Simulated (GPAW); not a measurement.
Runs of GPAW 26.7.0 on Ti. Symmetry: P6/mmm, No. 191, hexagonal system. Conventional cell: a = 4.567 Å, b = 4.567 Å, c = 2.826 Å, α = 90.00°, β = 90.00°, γ = 120.00°. Around Ti (site symmetry -6m2) lie 11 Ti at 2.64 to 2.99 Å. Ti (site symmetry 6/mmm) is surrounded by 14 Ti at 2.83 to 2.99 Å. This isn't the form of Ti at room conditions, which is hcp.

```tsv
task	level	potentials or basis	U	cell	optimizer	fmax	max steps	eigensolver	band path	gap on the mesh (eV)	pressure (GPa)	V0 of scaled cells (Å³/atom)	relaxed volume (Å³/atom)	B0 (GPa)
relaxation of cell and atoms	PBEsol+D4	PAW data sets generated in the run's folder for this functional, pw	-	relaxed	BFGS	0.05 eV/Å	40	-	-	none	0.0	-	16.26	-
band structure	BLYP	PAW data sets generated in the run's folder for this functional, pw	-	as given	-	-	-	davidson	GMKGALHA,LM,KH	-	2.8	-	-	-
relaxation of cell and atoms	PBEint	PAW data sets generated in the run's folder for this functional, pw	-	relaxed	BFGS	0.02 eV/Å	100	-	-	none	0.0	-	16.69	-
relaxation of cell and atoms	BLYP+D3(BJ)	PAW data sets generated in the run's folder for this functional, pw	-	relaxed	BFGS	0.01 eV/Å	40	davidson	-	none	0.0	-	15.29	-
equation of state	vdW-DF-cx	GPAW PAW data sets (gpaw-data 1.2.1), pw	-	as given	-	-	-	-	-	-	-	16.76	-	(a)
relaxation of cell and atoms	OLYP	PAW data sets generated in the run's folder for this functional, pw	-	relaxed	BFGS	0.05 eV/Å	60	davidson	-	none	0.0	-	(b)	-
equation of state	LDA+U	the program's PAW data sets (release 1.2.1) made for this functional, pw	Ti d U = 4.5 eV	as given	-	-	-	-	-	-	-	17.14	-	129
band structure	r4SCAN	GPAW PAW data sets (gpaw-data 1.2.1), pw	-	as given	-	-	-	-	GMKGALHA,LM,KH	-	(c)	-	-	-
```

Alike in all rows: no spin polarisation; k mesh 5 × 5 × 7; cutoff (eV) 600; smearing fermi-dirac 0.05 eV.

**Question.** Estimate the missing entries.

**Answer.** (a) 115; (b) 17.14; (c) -0.6.

Caveats: the real-space grid changes only in steps as the cell moves (some runs); pairwise dispersion overbinds metals, which lowers pressure and volume (some runs); the cell was scaled at fixed shape and fractional positions, which overstates the stiffness of a crystal with free parameters, most of all of layers and chains (some runs); the PAW data sets were made with another functional, which shifts forces and pressure a little (some runs); the U is typed as a test and isn't derived for this compound (some runs).

A gap of «none» marks a metal or a gap under the smearing width.

Runs at the PBE level aren't shown here.

Timing: 8 timed runs behind this (inputs of 3 atoms) took 71 s to 5.1 min of wall time each (median 1.8 min), on one thread of Arm Neoverse V1. Among them: OLYP cell relaxation, 71 s; BLYP band structure, 71 s; BLYP+D3(BJ) cell relaxation, 1.7 min; PBEint cell relaxation, 2 min; LDA+U equation of state, 3.9 min; r4SCAN band structure, 5.1 min. The times give a sense of scale, and aren't a controlled comparison. The hosts were shared with other jobs, which can slow a run.
